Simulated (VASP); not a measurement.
# GaCuSe2 (P4/mmm) in VASP: further runs

One crystal, GaCuSe2, is run at these levels: PBE0; tasks: single point.

All numbers are computed with VASP 6.6.1; they aren't measurements. Logs are shortened: lines on timing, memory, paths and dates and some standing lists are left out, and cuts for length are marked.

## Step 1: The crystal as given

The structure is tetragonal, space group P4/mmm (No. 123). Conventional cell: a = 3.774 Å, b = 3.774 Å, c = 5.266 Å, α = 90.00°, β = 90.00°, γ = 90.00°. Se (site symmetry 4/mmm) has 2 Ga at 2.63 Å and 4 Cu at 2.67 Å as nearest neighbours. Around Se (site symmetry 4/mmm) lie 2 Cu at 2.63 Å and 4 Ga at 2.67 Å. Around Ga (site symmetry 4/mmm) lie 6 Se at 2.63 to 2.67 Å. Cu (site symmetry 4/mmm) has 6 Se at 2.63 to 2.67 Å as nearest neighbours.

Measurements of this composition are mostly on another form, of space group No. 122.

## Step 2: Single point, PBE0

Contents of POSCAR:

```
GaCuSe2
1.0
    3.7744160000      0.0000000000      0.0000000000
    0.0000000000      3.7744160000      0.0000000000
    0.0000000000      0.0000000000      5.2658910000
Se Ga Cu
2 1 1
Direct
    0.5000000000      0.5000000000      0.0000000000
    0.0000000000      0.0000000000      0.5000000000
    0.5000000000      0.5000000000      0.5000000000
    0.0000000000      0.0000000000      0.0000000000
```

Contents of INCAR.step1:

```
SYSTEM = GaCuSe2
PREC     = Accurate       ! precision mode
ENCUT    = 350            ! plane-wave cutoff, eV
EDIFF    = 1E-5           ! SCF threshold, eV
ISMEAR   = 0              ! smearing method
SIGMA    = 0.01           ! smearing width, eV
LREAL    = .False.        ! projectors in reciprocal space
LASPH    = .True.         ! aspherical terms in the spheres
NELM     = 100            ! most SCF steps
ALGO     = Normal         ! electronic algorithm
ISIF     = 2              ! what is computed and relaxed
LWAVE    = .True.         ! write WAVECAR
LCHARG   = .False.        ! write CHGCAR
NBANDS   = 26             ! bands
NKRED    = 1            
GGA      = PE             ! functional
```

Contents of INCAR.step2:

```
SYSTEM = GaCuSe2
PREC     = Accurate       ! precision mode
ENCUT    = 350            ! plane-wave cutoff, eV
EDIFF    = 1E-6           ! SCF threshold, eV
ISMEAR   = 0              ! smearing method
SIGMA    = 0.01           ! smearing width, eV
LREAL    = .False.        ! projectors in reciprocal space
LASPH    = .True.         ! aspherical terms in the spheres
NELM     = 100            ! most SCF steps
ALGO     = Normal         ! electronic algorithm
ISIF     = 2              ! what is computed and relaxed
LWAVE    = .False.        ! write WAVECAR
LCHARG   = .False.        ! write CHGCAR
GGA      = PE             ! functional
LHFCALC  = .True.         ! exact exchange
AEXX     = 0.25           ! exact-exchange fraction
PRECFOCK = Fast         
NBANDS   = 26             ! bands
NKRED    = 1            
ISTART   = 1
```

Contents of KPOINTS:

```
regular mesh
0
Gamma
  4 4 3
  0 0 0
```

Potentials or basis: VASP PAW PBE potentials, release 64 (Se, Ga_d, Cu).

The run is started by

```
> cat potpaw_PBE.64/Se/POTCAR potpaw_PBE.64/Ga_d/POTCAR potpaw_PBE.64/Cu/POTCAR > POTCAR
> cp INCAR.step1 INCAR
> mpirun -np 1 vasp_std > vasp.out
> cp INCAR.step2 INCAR
> mpirun -np 1 vasp_std > vasp.out
```

OUTCAR:

```text
SYSTEM = GaCuSe2
   PREC = Accurate
   ENCUT = 350
   EDIFF = 1E-6
   ISMEAR = 0
   LREAL = .False.
   LASPH = .True.
   NELM = 100
   ISIF = 2
   GGA = PE
   LHFCALC = .True.
   AEXX = 0.25
   PRECFOCK = Fast
   NKRED = 1
   ISTART = 1

 Found     12 irreducible k-points:

 Following reciprocal coordinates:
            Coordinates               Weight
  0.000000  0.000000  0.000000      1.000000
  0.250000  0.000000  0.000000      4.000000
  0.500000  0.000000  0.000000      2.000000
  0.250000  0.250000  0.000000      4.000000
  0.500000  0.250000  0.000000      4.000000
  0.500000  0.500000  0.000000      1.000000
   k-points           NKPTS =     12   k-points in BZ     NKDIM =     48   number of bands    NBANDS=     26
   number of dos      NEDOS =    301   number of ions     NIONS =      4
   total plane-waves  NPLWV =  18432
   dimension x,y,z NGX =    24 NGY =   24 NGZ =   32
   dimension x,y,z NGXF=    48 NGYF=   48 NGZF=   64
   ions per type =               2   1   1
   NGX,Y,Z   is equivalent  to a cutoff of  10.57, 10.57, 10.10 a.u.
   NGXF,Y,Z  is equivalent  to a cutoff of  21.14, 21.14, 20.21 a.u.
 SYSTEM =  GaCuSe2
   PREC   = accura    normal or accurate (medium, high low for compatibility)
   ISTART =      1    job   : 0-new  1-cont  2-samecut
   ICHARG =      0    charge: 1-file 2-atom 10-const
   ISPIN  =      1    spin polarized calculation?
   LNONCOLLINEAR =      F non collinear calculations
   LSORBIT =      F    spin-orbit coupling
   LASPH  =      T    aspherical Exc in radial PAW
   ENCUT  =  350.0 eV  25.72 Ry    5.07 a.u.   5.76  5.76  8.03*2*pi/ulx,y,z
   NELM   =    100;   NELMIN=  2; NELMDL=  0     # of ELM steps
   EDIFF  = 0.1E-05   stopping-criterion for ELM
   LREAL  =      F    real-space projection
   EDIFFG = 0.1E-04   stopping-criterion for IOM
   NSW    =      0    number of steps for IOM
   IBRION =     -1    ionic relax: 0-MD 1-quasi-New 2-CG
   NFREE  =      0    steps in history (QN), initial steepest desc. (CG)
   ISIF   =      2    stress and relaxation
   ISYM   =      3    0-nonsym 1-usesym 2-fastsym
   POTIM  = 0.5000    time-step for ionic-motion
   TEBEG  =    0.0;   TEEND  =   0.0 temperature during run
   PSTRESS=    0.0 pullay stress
   NELECT =      36.0000    total number of electrons
   NUPDOWN=      -1.0000    fix difference up-down
   EMIN   =  10.00;   EMAX   =-10.00  energy-range for DOS
   EFERMI =   0.00;   METHOD = LEGACY
   ISMEAR =     0;   SIGMA  =   0.01  broadening in eV -4-tet -1-fermi 0-gaus
   EFERMI_NEDOS =   21; number of points for ismear=-14 and -15
   IALGO  =     38    algorithm
   IMIX   =      1    mixing-type and parameters
     AMIX     =   0.40;   BMIX     =  1.00
     AMIX_MAG =   1.60;   BMIX_MAG =  1.00
  volume/ion in A,a.u.               =      18.75       126.56
  Fermi-wavevector in a.u.,A,eV,Ry     =   1.281697  2.422055 22.350915  1.642746
  Thomas-Fermi vector in A             =   2.414051
   LORBIT       =      0    0 simple, 1 ext, 2 COOP (PROOUT), +10 PAW based schemes
   GGA     = PE    functional components
   LHFCALC =     T    Hartree Fock is set to
   PRECFOCK=fast      Normal, Fast or Accurate (Low or Medium for compatibility)
   ENCUT4O =  -1.0   cutoff for four orbital integrals eV
   NKREDX  =     1    reduce k-point grid by
   NKREDY  =     1    reduce k-point grid by
   NKREDZ  =     1    reduce k-point grid by
   AEXX    =    0.2500 exact exchange contribution
   HFSCREEN=    0.0000 screening length (either q_TF or 0.3 A-1)
   HFSCREENC=   0.0000 screening length for correlation (either q_TF or 0.3 A-1)
   ENCUTFOCK=  -1.0 apply spherical cutoff to Coloumb kernel
   IVDW    =     0    specifies the selected vdW correction
   LEPSILON=     F    determine dielectric tensor
   LRPA    =     F    only Hartree local field effects (RPA)
 non-spin polarized calculation
 Gauss-broadening in eV      SIGMA  =   0.01
  energy-cutoff  :      350.00
  volume of cell :       75.02
 maximum number of plane-waves:      1136
 NGX is ok and might be reduce to    24
  NGX = 14; NGY = 14; NGZ = 20

 number of electron      36.0000031 magnetization

 Free energy of the ion-electron system (eV)
  ---------------------------------------------------
  ext. energy  EPLUGINS =         0.00000000
  ---------------------------------------------------
  free energy    TOTEN  =       -18.31475203 eV

  energy without entropy =      -18.31428187  energy(sigma->0) =      -18.31451695

 E-fermi :   4.7440     XC(G=0):  -8.3928

 val. band max:        4.4394224530   @ k =   0.0000   0.0000   0.3333
 cond. band min:       4.7439769077   @ k =   0.5000   0.0000   0.3333
 fundamental gap:      0.3045544547
 Fermi energy:         4.7439769077

 k-point     1 :       0.0000    0.0000    0.0000
  band No.  band energies     occupation
      1     -13.8665      2.00000
      2     -13.7613      2.00000
      3     -13.7455      2.00000
      4     -13.7001      2.00000
      5     -13.7001      2.00000
      6     -11.7143      2.00000
[... 18 lines left out ...]
     25      14.2519      0.00000
     26      14.6803      0.00000

 k-point     2 :       0.2500    0.0000    0.0000
  band No.  band energies     occupation
      1     -13.8413      2.00000
      2     -13.7781      2.00000
      3     -13.7339      2.00000
      4     -13.7071      2.00000
      5     -13.6994      2.00000
      6     -11.2432      2.00000
[... 18 lines left out ...]
     25      14.6661      0.00000
     26      15.4091      0.00000

 k-point     3 :       0.5000    0.0000    0.0000
  band No.  band energies     occupation
      1     -13.8197      2.00000
      2     -13.7947      2.00000
      3     -13.7210      2.00000
      4     -13.7140      2.00000
      5     -13.6985      2.00000
      6     -10.3140      2.00000
[... 18 lines left out ...]
     25      13.3363      0.00000
     26      13.5510      0.00000

 k-point     4 :       0.2500    0.2500    0.0000
  band No.  band energies     occupation
      1     -13.8375      2.00000
      2     -13.8100      2.00000
      3     -13.7218      2.00000
      4     -13.7064      2.00000
      5     -13.7051      2.00000
      6     -10.7767      2.00000
[... 18 lines left out ...]
     25      13.7178      0.00000
     26      14.8830      0.00000

 k-point     5 :       0.5000    0.2500    0.0000
  band No.  band energies     occupation
      1     -13.8643      2.00000
      2     -13.8093      2.00000
      3     -13.7120      2.00000
      4     -13.7085      2.00000
      5     -13.7044      2.00000
      6      -9.9069      2.00000
[... 18 lines left out ...]
     25      15.1770      0.00000
     26      15.7054      0.00000

 k-point     6 :       0.5000    0.5000    0.0000
  band No.  band energies     occupation
      1     -13.9269      2.00000
      2     -13.8004      2.00000
      3     -13.7101      2.00000
      4     -13.7101      2.00000
      5     -13.6950      2.00000
      6      -9.4326      2.00000
[... 18 lines left out ...]
     25      16.0171      0.00000
     26      18.6629      0.00000

 [... further k-points ...]

------------------------ aborting loop because EDIFF is reached ----------------------------------------

  FORCE on cell =-STRESS in cart. coord.  units (eV):
  Direction    XX          YY          ZZ          XY          YZ          ZX
  --------------------------------------------------------------------------------------
  -------------------------------------------------------------------------------------
  Total       -1.4801992     -1.4801992     -0.0374118      0.0000000      0.0000000     -0.0000000
  in kB      -31.6125362    -31.6125362     -0.7990018      0.0000000      0.0000000     -0.0000000
  external PRESSURE =     -21.3413580 kB  Pullay stress =       0.0000000 kB

 VOLUME and BASIS-vectors are now :
 -----------------------------------------------------------------------------
  energy-cutoff  :      350.00
  volume of cell :       75.02
      direct lattice vectors                 reciprocal lattice vectors
     3.774416000  0.000000000  0.000000000     0.264941649  0.000000000  0.000000000
     0.000000000  3.774416000  0.000000000     0.000000000  0.264941649  0.000000000
     0.000000000  0.000000000  5.265891000     0.000000000  0.000000000  0.189901386

 POSITION                                       TOTAL-FORCE (eV/Angst)
 -----------------------------------------------------------------------------------
      1.88721      1.88721      0.00000         0.000000      0.000000      0.000000
      0.00000      0.00000      2.63295         0.000000      0.000000      0.000000
      1.88721      1.88721      2.63295         0.000000      0.000000      0.000000
      0.00000      0.00000      0.00000         0.000000      0.000000      0.000000
 -----------------------------------------------------------------------------------
    total drift:                                0.000002     -0.000004     -0.000005

  FREE ENERGIE OF THE ION-ELECTRON SYSTEM (eV)
  ---------------------------------------------------
  free  energy   TOTEN  =       -18.3147520293 eV

  energy  without entropy=      -18.3142818714  energy(sigma->0) =      -18.31451695
```

Wall time 6.2 min (1 thread of Intel Xeon 6975P-C (Granite Rapids), shared host); peak memory 0.16 GiB.

The run converged, but some of its settings lie outside the range that counts as converged, so its numbers aren't taken as properties of the crystal.

What came out:

* Free energy: -18.3148 eV
* Pressure: -2.1 GPa
* Band gap on the k mesh: none (metal or under the smearing width)

Caveat: the k mesh is coarse (spacing up to 0.42 Å⁻¹), so the values aren't converged, least of all with exact exchange; the cutoff is under 1.25 times the usual one of these potentials, so pressure, stress and relaxed cells hold a basis-set (Pulay) error; the PAW data sets were made with another functional, which shifts forces and pressure a little; the run has no spin polarisation.

## Step 3: Single point, PBE0

POSCAR is that of step 2.

INCAR.step1 is that of step 2.

INCAR.step2: that of step 2 with these lines changed.

```diff
@@ -3,3 +3,3 @@
 ENCUT    = 350            ! plane-wave cutoff, eV
-EDIFF    = 1E-6           ! SCF threshold, eV
+EDIFF    = 1E-4           ! SCF threshold, eV
 ISMEAR   = 0              ! smearing method
```

Contents of KPOINTS:

```
regular mesh
0
Gamma
  5 5 4
  0 0 0
```

Potentials or basis: VASP PAW PBE potentials, release 64 (Se, Ga_d, Cu).

The run is started by

```
> cat potpaw_PBE.64/Se/POTCAR potpaw_PBE.64/Ga_d/POTCAR potpaw_PBE.64/Cu/POTCAR > POTCAR
> cp INCAR.step1 INCAR
> mpirun -np 1 vasp_std > vasp.out
> cp INCAR.step2 INCAR
> mpirun -np 1 vasp_std > vasp.out
```

OUTCAR:

```text
SYSTEM = GaCuSe2
   PREC = Accurate
   ENCUT = 350
   EDIFF = 1E-4
   ISMEAR = 0
   LREAL = .False.
   LASPH = .True.
   NELM = 100
   ISIF = 2
   GGA = PE
   LHFCALC = .True.
   AEXX = 0.25
   PRECFOCK = Fast
   NKRED = 1
   ISTART = 1

 Found     18 irreducible k-points:

 Following reciprocal coordinates:
            Coordinates               Weight
  0.000000  0.000000  0.000000      1.000000
  0.200000  0.000000  0.000000      4.000000
  0.400000  0.000000  0.000000      4.000000
  0.200000  0.200000  0.000000      4.000000
  0.400000  0.200000  0.000000      8.000000
  0.400000  0.400000  0.000000      4.000000
   k-points           NKPTS =     18   k-points in BZ     NKDIM =    100   number of bands    NBANDS=     26
   number of dos      NEDOS =    301   number of ions     NIONS =      4
   total plane-waves  NPLWV =  18432
   dimension x,y,z NGX =    24 NGY =   24 NGZ =   32
   dimension x,y,z NGXF=    48 NGYF=   48 NGZF=   64
   ions per type =               2   1   1
   NGX,Y,Z   is equivalent  to a cutoff of  10.57, 10.57, 10.10 a.u.
   NGXF,Y,Z  is equivalent  to a cutoff of  21.14, 21.14, 20.21 a.u.
 SYSTEM =  GaCuSe2
   PREC   = accura    normal or accurate (medium, high low for compatibility)
   ISTART =      1    job   : 0-new  1-cont  2-samecut
[... 67 lines left out ...]
 val. band max:        5.1262184956   @ k =   0.2000   0.0000   0.2500
 cond. band min:       5.4124540458   @ k =   0.2000   0.2000   0.5000
 fundamental gap:      0.2862355503
 Fermi energy:         5.1284716161

 k-point     1 :       0.0000    0.0000    0.0000
  band No.  band energies     occupation
      1     -13.5876      2.00000
      2     -13.4735      2.00000
      3     -13.4590      2.00000
      4     -13.4104      2.00000
      5     -13.4104      2.00000
      6     -11.7141      2.00000
[... 163 lines left out ...]
     25      15.8589      0.00000
     26      17.2150      0.00000

 [... further k-points ...]

------------------------ aborting loop because EDIFF is reached ----------------------------------------

  FORCE on cell =-STRESS in cart. coord.  units (eV):
  Direction    XX          YY          ZZ          XY          YZ          ZX
  --------------------------------------------------------------------------------------
  -------------------------------------------------------------------------------------
  Total       -1.7548136     -1.7548136     -0.9384422      0.0000000      0.0000000      0.0000000
  in kB      -37.4774616    -37.4774616    -20.0422610      0.0000000      0.0000000      0.0000000
  external PRESSURE =     -31.6657281 kB  Pullay stress =       0.0000000 kB

 VOLUME and BASIS-vectors are now :
 -----------------------------------------------------------------------------
  energy-cutoff  :      350.00
  volume of cell :       75.02
      direct lattice vectors                 reciprocal lattice vectors
     3.774416000  0.000000000  0.000000000     0.264941649  0.000000000  0.000000000
     0.000000000  3.774416000  0.000000000     0.000000000  0.264941649  0.000000000
     0.000000000  0.000000000  5.265891000     0.000000000  0.000000000  0.189901386

 POSITION                                       TOTAL-FORCE (eV/Angst)
 -----------------------------------------------------------------------------------
      1.88721      1.88721      0.00000         0.000000      0.000000      0.000000
      0.00000      0.00000      2.63295         0.000000      0.000000      0.000000
      1.88721      1.88721      2.63295         0.000000      0.000000      0.000000
      0.00000      0.00000      0.00000         0.000000      0.000000      0.000000
 -----------------------------------------------------------------------------------
    total drift:                               -0.000002     -0.000003     -0.000001

  FREE ENERGIE OF THE ION-ELECTRON SYSTEM (eV)
  ---------------------------------------------------
  free  energy   TOTEN  =       -18.4732398649 eV

  energy  without entropy=      -18.4728108545  energy(sigma->0) =      -18.47302536
```

OSZICAR.step1:

```text
N       E                     dE             d eps       ncg     rms          rms(c)
DAV:   1     0.238254287910E+03    0.23825E+03   -0.13049E+04   990   0.149E+03
DAV:   2     0.110625496733E+02   -0.22719E+03   -0.21654E+03   976   0.352E+02
DAV:   3    -0.149787958270E+02   -0.26041E+02   -0.25114E+02  1202   0.113E+02
DAV:   4    -0.159107909653E+02   -0.93200E+00   -0.92553E+00  1160   0.212E+01
DAV:   5    -0.159371790621E+02   -0.26388E-01   -0.26363E-01  1198   0.392E+00    0.111E+01
DAV:   6    -0.176877778465E+02   -0.17506E+01   -0.30669E+01  1148   0.101E+02    0.105E+01
DAV:   7    -0.147260665403E+02    0.29617E+01   -0.72439E+00  1174   0.596E+01    0.378E+00
DAV:   8    -0.146912847784E+02    0.34782E-01   -0.25916E+00  1412   0.344E+01    0.299E+00
DAV:   9    -0.145908983798E+02    0.10039E+00   -0.69869E-01  1268   0.164E+01    0.622E-01
DAV:  10    -0.145896849143E+02    0.12135E-02   -0.37628E-02  1458   0.277E+00    0.155E-01
DAV:  11    -0.145899195675E+02   -0.23465E-03   -0.27876E-03  1410   0.661E-01    0.155E-01
DAV:  12    -0.145898393594E+02    0.80208E-04   -0.28135E-04  1352   0.141E-01    0.793E-02
DAV:  13    -0.145898217172E+02    0.17642E-04   -0.20076E-04  1290   0.364E-01    0.420E-02
DAV:  14    -0.145898194888E+02    0.22284E-05   -0.50047E-05  1084   0.668E-02
   1 F= -.14589819E+02 E0= -.14589498E+02  d E =-.643910E-03
```

It took 13 min on 1 thread of Intel Xeon 6975P-C (Granite Rapids), shared host; peak memory 0.17 GiB.

The run converged, but some of its settings lie outside the range that counts as converged, so its numbers aren't taken as properties of the crystal.

Results:

* Free energy: -18.4732 eV
* Pressure: -3.2 GPa
* Band gap on the k mesh: none (metal or under the smearing width)

Caveat: the cutoff is under 1.25 times the usual one of these potentials, so pressure, stress and relaxed cells hold a basis-set (Pulay) error; the PAW data sets were made with another functional, which shifts forces and pressure a little; the run has no spin polarisation.
